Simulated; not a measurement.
**Ge under changes of volume**

One of the cells (18.253 Å³/atom); the others are scaled copies at fixed shape and fractional positions:

```
Ge
1.0
     1.48805   -2.59469    0.00000
     1.48805    2.59469    0.00000
     0.00000    0.00000    4.72760
Ge
2
Direct
  0.33345 0.66655 0.25000
  0.66655 0.33345 0.75000
```

This isn't the form of Ge at room conditions, which is diamond.

| Quantity | Value |
| --- | --- |
| Program | unnamed code |
| Functional | r2SCAN |
| Potentials or basis | all-electron LAPW, scalar-relativistic |
| Cutoff | 199 eV (chosen from the basis error) |
| Basis error allowed | 0.001 eV/atom |
| k mesh | 10 × 10 × 6 |
| Occupations | fermi-dirac, width 0.05 eV |
| Spin | no spin polarisation |

```csv
volume (Å³/atom),energy over the lowest point (meV/atom),pressure (GPa),largest force (eV/Å)
17.158,?,?,?
17.523,20.77,5.6,0.000
17.888,9.94,3.8,0.001
18.253,3.13,2.1,0.002
18.618,0.00,0.6,0.003
18.984,0.20,-0.8,0.003
19.349,3.42,-2.1,0.003
```

Problem. What does the run at 17.158 Å³/atom give?

Solution. Energy over the lowest point 36.02 meV/atom; pressure 7.7 GPa; largest force 0.001 eV/Å.

Worked out: A Birch-Murnaghan fit of order 3 (a polynomial in V^(-2/3)) to the other rows has its minimum at 18.78 Å³/atom with B0 = V·E''(V) = 72 GPa and B' = 3.9 at fixed shape and positions, which overstates the stiffness. It gives 36.06 meV/atom at 17.158 Å³/atom, against the run's 36.02, and -dE/dV = 7.8 GPa, against 7.7.

Energies are extrapolated to zero smearing.

Time and hardware: 7 timed runs behind this (r2SCAN single point; inputs of 2 atoms) needed 22 to 23 s of wall time each (median 22 s), on one thread of Arm Neoverse V2. Launch command: `dft run input.yaml --threads 1 --pin off --max-ram 3072MiB --backend cpu --events-out ev --progress --plain --runs-dir out`. The hosts were shared with other jobs. The program was a development build.
